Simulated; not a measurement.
Here is a calculation.

File input.yaml:

```yaml
crystal:
  lattice:
    - [3.184, 0.0, 0.0]
    - [0.0, 3.184, 0.0]
    - [0.0, 0.0, 3.184]
  atoms:
    - { symbol: Ru, position: [0.5, 0.5, 0.5] }
    - { symbol: Nb, position: [0.0, 0.0, 0.0] }
kpoints:
  mp_grid: { grid: [8, 8, 8] }
scf:
  occupations: { method: gaussian, width: 0.05 }
hamiltonian:
  xc: pbesol
  pseudopotentials: { kind: all_electron, lapw: { basis_error: 0.001 } }
  hubbard:
    sites: [{ species: Nb, l: d, u_eff: 6.2 }, { species: Ru, l: d, u_eff: 7 }]
    double_counting: fll
    projectors: ortho-atomic
output:
  forces: true
  stress: true
  eigenvalues: true
  dos: { projected: false, de: 0.1, e_range: [-20, 6] }
  hubbard: {}
```

Potentials or basis: all-electron LAPW, scalar-relativistic.

The run is started by

```bash
$ dft run input.yaml --threads 1 --pin off --max-ram 3072MiB --backend cpu --events-out ev --progress --plain --runs-dir out
```

Task: Estimate the band gap on the k mesh.

Result: None (metal or under the smearing width).

Task: What does it give for the pressure?

Result: -4.1 GPa.

States per cell in windows of 1 eV (zero at the Fermi level; states under -8 eV left out):
```tsv
from (eV)	total
-8.0	0.02
-7.0	0.72
-6.0	2.01
-5.0	3.86
-4.0	2.87
-3.0	1.34
-2.0	1.17
-1.0	1.10
0.0	2.93
1.0	2.62
2.0	1.95
3.0	1.02
4.0	0.70
5.0	0.60
```

Caveat: U without spin polarisation on a metal has little footing; the U is typed as a test and isn't derived for this compound.

Run time: the run behind this (2 atoms in its input) took 33 s of wall time on one thread of Intel Xeon Platinum 8259CL (Skylake/Cascade Lake), with a peak memory of 0.38 GiB. The host was shared, so the time is rough. The program was a development build.
